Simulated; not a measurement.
Input and command of a calculation (plane waves; scalar-relativistic PAW potentials unless the input names others):

```yaml
crystal:
  lattice:
    - [3.6058628441, 0.0, 0.0]
    - [-1.8029314221, 3.0056649946, 0.0]
    - [0.0, 0.0, 5.7703877486]
  atoms:
    - { symbol: Hf, position: [0.0, 0.0, 0.0] }
    - { symbol: S, position: [0.6666666667, 0.3333333333, 0.7476059866] }
    - { symbol: S, position: [0.3333333333, 0.6666666667, 0.2523940134] }
basis:
  ecutwfc: 420
kpoints:
  mp_grid: { grid: [12, 12, 6] }
hamiltonian:
  xc: lda+u
  dispersion: d3bj
scf:
  occupations: { method: gaussian, width: 0.05 }
  max_iter: 75
output:
  forces: true
  eigenvalues: true
  stress: true
```

```bash
dft run input.yaml --threads 1 --pin off --max-ram 2560MiB --backend cpu --events-out ev --progress --plain --runs-dir out
```

**Question.** What will the program do with this input?

**Answer.** The program refuses it, because of an unknown functional (hamiltonian.xc: "pbe" → "lda+u"). With the sound run's settings it is accepted.

Abridged log:
```
Error: YAML parse error: error: line 15 column 7: hamiltonian.xc: unknown variant `lda+u`, expected one of `lda`, `lda-pw`, `pw92`, `pbe`, `pbesol`, `rpbe`, `revpbe`, `blyp`, `pbe0`, `revpbe0`, `b3lyp`, `b3lyp5`, `hse06`, `wpbeh`, `hiss`, `lc_wpbe`, `cam_b3lyp`, `hf`, `r2scan`, `r2scanh`, `r2scan0`, `r2scan50`
  --> <input>:15:7
   |
13 |   mp_grid: { grid: [12, 12, 6] }
14 | hamiltonian:
15 |   xc: lda+u
   |       ^ hamiltonian.xc: unknown variant `lda+u`, expected one of `lda`, `lda-pw`, `pw92`, `pbe`, `pbesol`, `rpbe`, `revpbe`, `blyp`, `pbe0`, `revpbe0`, `b3lyp`, `b3lyp5`, `hse06`, `wpbeh`, `hiss`, `lc_wpbe`, `cam_b3lyp`, `hf`, `r2scan`, `r2scanh`, `r2scan0`, `r2scan50`
16 |   dispersion: d3bj
17 | scf:
   |
```